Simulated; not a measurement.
# InGaN2: the cost of one run

Computed with an electronic-structure code (DFT PBE, scalar-relativistic, plane waves, PAW, unless a step's input says otherwise).

## Step 1: The starting structure

Symmetry: P3m1, No. 156, trigonal system. The conventional cell has a = 3.399 Å, b = 3.399 Å, c = 5.552 Å, α = 90.00°, β = 90.00°, γ = 120.00°. In (site symmetry 3m) has 4 N at 2.13 to 2.20 Å as nearest neighbours. Ga (site symmetry 3m) is surrounded by 4 N at 1.94 to 2.05 Å. N (site symmetry 3m) is surrounded by 1 Ga at 1.94 Å and 3 In at 2.13 Å. Around N (site symmetry 3m) lie 3 Ga at 2.05 Å and 1 In at 2.20 Å.

Coordinates:

```cif
data_structure
_symmetry_space_group_name_H-M 'P 1'
_symmetry_Int_Tables_number 1
_cell_length_a 3.3993
_cell_length_b 3.3993
_cell_length_c 5.5516
_cell_angle_alpha 90.000
_cell_angle_beta 90.000
_cell_angle_gamma 120.000
_cell_volume 55.56
loop_
_atom_site_label
_atom_site_type_symbol
_atom_site_fract_x
_atom_site_fract_y
_atom_site_fract_z
_atom_site_occupancy
In1 In 0.00000 0.00000 0.99840 1
Ga1 Ga 0.66667 0.33333 0.49536 1
N1 N 0.66667 0.33333 0.14562 1
N2 N 0.00000 0.00000 0.60222 1
```

The start is a polymorph listed in a database, not an invented cell.

## Step 2: A first look at the guess

Contents of input.yaml:

```yaml
crystal:
  lattice:
    - [3.39928814, 0.0, 0.0]
    - [-1.69964407, 2.94386988, 0.0]
    - [0.0, 0.0, 5.55161285]
  atoms:
    - { symbol: In, position: [0.0, 0.0, 0.998402] }
    - { symbol: Ga, position: [0.66666667, 0.33333333, 0.49535599] }
    - { symbol: "N", position: [0.66666667, 0.33333333, 0.14561699] }
    - { symbol: "N", position: [0.0, 0.0, 0.60222399] }
basis:
  ecutwfc: 420
kpoints:
  mp_grid: { grid: [6, 6, 4] }
hamiltonian:
  xc: pbe
scf:
  occupations: { method: gaussian, width: 0.1 }
  lower_state_search: "off"
output:
  forces: true
  stress: true
  eigenvalues: true
```

The run is started by

```bash
dft run input.yaml --threads 1 --pin off --max-ram 2560MiB --backend cpu --events-out ev --progress --plain --runs-dir out
```

Q: Estimate wall time and peak memory on 1 thread of Arm Neoverse V2, shared host.

About 2.3 s, with a peak of 0.34 GiB.
